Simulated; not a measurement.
I need a point defect in a supercell of AlP, space group F-43m. Use the Python package of the program (0.2.0). Settings (first run): PBE, PAW, the default cutoff (420 eV here), 2×2×2 k-points, Gaussian smearing of 0.02 eV.

```xyz
2
Lattice="0.0000 2.7255 2.7255 2.7255 0.0000 2.7255 2.7255 2.7255 0.0000" Properties=species:S:1:pos:R:3 pbc="T T T"
Al    0.0000    0.0000    0.0000
P     1.3627    1.3627    1.3627
```

Script `defect_alp.py`:
```python
# -*- coding: utf-8 -*-
import dft as az
from ase import Atoms
import numpy as np


def main():
    atoms = Atoms(
        ["Al", "P"],
        scaled_positions=[
            (0.0, 0.0, 0.0),
            (0.25, 0.25, 0.25),
        ],
        cell=[
            (0.0, 2.7255, 2.7255),
            (2.7255, 0.0, 2.7255),
            (2.7255, 2.7255, 0.0),
        ],
        pbc=True,
    )
    cell = az.Crystal.from_ase(atoms)
    host = cell.supercell(2)
    defective = host.substitution("Si", at=(0.0, 0.0, 0.0), replaces="Al")

    def settled(structure):
        return (
            structure.calculation()
            .functional("pbe")
            .kpoints(2, 2, 2)
            .occupations("gaussian", width=0.02)
            .band_table()
        )


    perfect = settled(host).run(threads=1, pin="off").report
    setup = settled(defective).forces()
    res = setup.run(threads=1, pin="off")
    r = res.report

    n_host, n_defect = len(perfect["lattice"]["sites"]), len(r["lattice"]["sites"])
    print(f"perfect cell: {n_host} atoms, F = {perfect['free_energy_ev']:.4f} eV")
    print(f"defect cell:  {n_defect} atoms, F = {r['free_energy_ev']:.4f} eV")
    print(f"difference {r['free_energy_ev'] - perfect['free_energy_ev']:.4f} eV (no chemical potentials)")


    for site in res.lattice.sites:
        print(f"{site.symbol:2s}", " ".join(f"{v:8.4f}" for v in site.position_ang))


if __name__ == "__main__":
    main()
```

```console
$ python defect_alp.py
DeckWarning: basis.ecutwfc = 420 eV, auto-derived from the records' recommended cutoffs: set by Al (normal level)
DeckWarning: basis.ecutwfc = 420 eV, auto-derived from the records' recommended cutoffs: set by Si (normal level)
perfect cell: 16 atoms, F = -10354.6941 eV
defect cell:  16 atoms, F = -10451.5500 eV
difference -96.8559 eV (no chemical potentials)
Si   0.0000   0.0000   0.0000
P    1.3627   1.3627   1.3627
Al   2.7255   2.7255   0.0000
P    4.0882   4.0882   1.3627
Al   2.7255   0.0000   2.7255
P    4.0882   1.3627   4.0882
Al   5.4510   2.7255   2.7255
P    6.8137   4.0882   4.0882
Al   0.0000   2.7255   2.7255
P    1.3627   4.0882   4.0882
Al   2.7255   5.4510   2.7255
P    4.0882   6.8137   4.0882
Al   2.7255   2.7255   5.4510
P    4.0882   4.0882   6.8137
Al   5.4510   5.4510   5.4510
P    6.8137   6.8137   6.8137
```
(Warnings from the package without file and line.)

Absolute energies stand on the zero of these potentials, so only differences at equal settings mean something. A total without «per atom» is that of the cell as typed. Extra carriers fill band states at a few k-points, so forces and energy hang on the mesh. Of the deposited cell: the entry's cell lengths or inner coordinates differ somewhat from later room-temperature determinations. The atoms stand at ideal sites; relaxing them can change energy and levels by an eV or more. The difference holds no chemical potentials. The structure is a deposited one; some such entries were measured under pressure or heat, so a shift against it needn't be the functional's error alone. The supercell is small, so the defect meets its images and the energies aren't those of an isolated defect; a partly filled defect level may also lower its energy by spin or distortion. For a charged cell the difference holds no correction, alignment or term for the electrons' reservoir. By the engine's processor time: 3.8 s on 1 thread of Intel(R) Xeon(R) Processor @ 2.30GHz, on a shared host, peak memory 0.69 GiB.
